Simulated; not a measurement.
WBr6 (R-3) at 2 levels of theory

One geometry, relaxed with PBE; plane waves with PAW potentials, scalar-relativistic. No spin polarisation. Gaps are the least over mesh and band path; pressure is positive in compression.

Space group R-3:H (No. 148). a = 6.999 Å, b = 6.999 Å, c = 18.715 Å, α = 90.00°, β = 90.00°, γ = 120.00°
| atom | site | symmetry | x | y | z |
| --- | --- | --- | --- | --- | --- |
| W | 3a | -3. | 0.0000 | 0.0000 | 0.0000 |
| Br | 18f | 1 | 0.0105 | 0.2939 | 0.0763 |

```json
{"level": "PBE", "cutoff (eV)": "420", "k mesh": "6×6×6", "gap (eV)": "1.11", "pressure (GPa)": "0.0"}
```

**Question.** What comes out on the same cell with r2SCAN?

**Answer.**
| level | cutoff (eV) | k mesh | gap (eV) | pressure (GPa) |
| --- | --- | --- | --- | --- |
| r2SCAN | 500 | 6×6×6 | 1.28 | -1.1 |

Spin-orbit coupling matters for the bands of heavy elements and is left out. The cell holds layers, chains or molecules and no dispersion correction was added, so their binding is poorly described.

It was relaxed from a Materials Project cell.

Time and hardware: 3 of the runs behind this (inputs of 7 atoms) needed 25 s to 2.9 min of wall time each, on one thread of Intel Xeon 6975P-C (Granite Rapids). The hosts were shared with other jobs. The program was a development build.
